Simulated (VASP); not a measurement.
SiC (Moissanite 3C):

```
Si C
1.0
     0.00000    2.17900    2.17900
     2.17900    0.00000    2.17900
     2.17900    2.17900    0.00000
Si C
1 1
Direct
  0.00000 0.00000 0.00000
  0.75000 0.75000 0.75000
```

Base run:

| Quantity | Value |
| --- | --- |
| Program | VASP 6.6.1 |
| Functional | PBEsol |
| Potentials or basis | VASP PAW PBE potentials, release 64 (Si, C) |
| Cutoff | 520 eV |
| k mesh | 10 × 10 × 10 |
| Occupations | fermi-dirac, width 0.05 eV |
| Spin | no spin polarisation |

Its results: band gap on the k mesh 1.23 eV, indirect (least direct gap 4.44 eV).

Task: After a change of settings the same cell gave: band gap on the k mesh 1.36 eV, indirect (least direct gap 4.54 eV). Which change was it?
A. functional from PBEsol to LAK; further incar settings from ALGO = Fast; EDIFF = 1e-06; NBANDS = 11 to ALGO = Normal; EDIFF = 1e-06; NBANDS = 11
B. functional from PBEsol to BLYP; further incar settings from ALGO = Fast; EDIFF = 1e-06; NBANDS = 11 to ALGO = Normal; EDIFF = 1e-06
C. functional from PBEsol to RPBE

Result: C.

Cost: 8 timed runs behind this (inputs of 2 atoms) took 15 to 89 s of wall time each (median 27 s), on one MPI rank of various AMD EPYC and Intel Xeon processors. Among them: PBEsol band structure, 15 s; LAK band structure, 50 s. Each time covers all that its run computed. The hosts were shared with other jobs.
